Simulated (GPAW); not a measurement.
Runs of GPAW 26.7.0 on MnS. Symmetry: Fm-3m, No. 225, cubic system. Conventional cell: a = 5.209 Å, b = 5.209 Å, c = 5.209 Å, α = 90.00°, β = 90.00°, γ = 90.00°. Mn (site symmetry m-3m) has 6 S at 2.60 Å as nearest neighbours. Around S (site symmetry m-3m) lie 6 Mn at 2.60 Å. 

```tsv
task	level	potentials or basis	cell	k mesh	smearing	band path	band points	eigensolver	optimizer	fmax	gap on the mesh (eV)	pressure (GPa)	moment (μB)	relaxed volume (Å³/atom)
band structure	r2SCAN	GPAW PAW data sets (gpaw-data 1.2.1), pw	as given	7 × 7 × 7	fermi-dirac 0.05 eV	GXWKGLUWLK,UX	60	-	-	-	-	0.9	4.96	-
single point	PBE	GPAW PAW data sets (gpaw-data 1.2.1), pw	as given	9 × 9 × 9	gaussian 0.026 eV	-	-	-	-	-	none	-2.9	4.70	-
band structure	PBE	PAW data sets generated in the run's folder for this functional, pw	as given	7 × 7 × 7	fermi-dirac 0.05 eV	GXWKGLUWLK,UX	80	-	-	-	-	-3.3	(b)	-
single point	PBE	GPAW PAW data sets (gpaw-data 1.2.1), pw	as given	9 × 9 × 9	gaussian 0.029 eV	-	-	-	-	-	none	-2.9	4.70	-
single point	PBE	GPAW PAW data sets (gpaw-data 1.2.1), pw	as given	9 × 9 × 9	gaussian 0.022 eV	-	-	-	-	-	none	-2.9	4.71	-
band structure	LDA	PAW data sets generated in the run's folder for this functional, pw	as given	7 × 7 × 7	fermi-dirac 0.05 eV	GXWKGLUWLK,UX	80	-	-	-	-	(c)	4.56	-
relaxation of cell and atoms	BLYP+D4	PAW data sets generated in the run's folder for this functional, pw	relaxed	9 × 9 × 9	fermi-dirac 0.05 eV	-	-	davidson	LBFGS	0.02 eV/Å	none	-0.1	3.98	15.32
relaxation of cell and atoms	LDA	the program's PAW data sets (release 1.2.1) made for this functional, pw	relaxed	9 × 9 × 9	fermi-dirac 0.05 eV	-	-	-	BFGS	0.02 eV/Å	none	0.0	3.60	13.90
single point	PBE	GPAW PAW data sets (gpaw-data 1.2.1), pw	as given	9 × 9 × 9	gaussian 0.02 eV	-	-	-	-	-	none	-2.9	4.71	-
band structure	r2SCAN	GPAW PAW data sets (gpaw-data 1.2.1), pw	as given	9 × 9 × 9	fermi-dirac 0.05 eV	GXWKGLUWLK,UX	60	-	-	-	-	0.9	4.97	-
relaxation of cell and atoms	BLYP+D3(BJ)	PAW data sets generated in the run's folder for this functional, pw	relaxed	9 × 9 × 9	fermi-dirac 0.05 eV	-	-	davidson	LBFGS	0.05 eV/Å	none	-0.5	(a)	15.82
band structure	optPBE-vdW	GPAW PAW data sets (gpaw-data 1.2.1), pw	as given	7 × 7 × 7	fermi-dirac 0.05 eV	GXWKGLUWLK,UX	80	-	-	-	-	-	4.66	-
```

Alike in all rows: spin collinear, ferromagnetic start; cutoff (eV) 600.

Task: Fill in the values left out.

Result: (a) 4.11; (b) 4.67; (c) -11.4.

Caveats: a cell with one magnetic atom can't hold antiferromagnetic order, which such compounds often take; semilocal functionals often make such compounds metallic where correlation or magnetic order opens a gap, which also shifts bond lengths; the PAW data sets were made with another functional, which shifts forces and pressure a little (some runs); each step starts from the last one's moments, so a moment once lost doesn't come back (some runs); the real-space grid changes only in steps as the cell moves (some runs); pairwise dispersion overbinds metals, which lowers pressure and volume (some runs); the volume moved by -13 % from the deposited cell, more than functionals usually miss (some runs).

A k mesh can miss the band edges.

A gap of «none» marks a metal or a gap under the smearing width.

Not every run made on this cell is shown here.

Cost: 12 timed runs behind this (inputs of 2 atoms) took 43 s to 13 min of wall time each (median 56 s), on one thread of various Arm Neoverse and Intel Xeon processors. Of these: PBE single point (4 runs), 43 to 45 s each; optPBE-vdW band structure, 53 s; LDA band structure, 59 s; LDA cell relaxation, 3.1 min; BLYP+D4 cell relaxation, 4.9 min; BLYP+D3(BJ) cell relaxation, 13 min. Each time covers all that its run computed. The hosts were shared with other jobs.
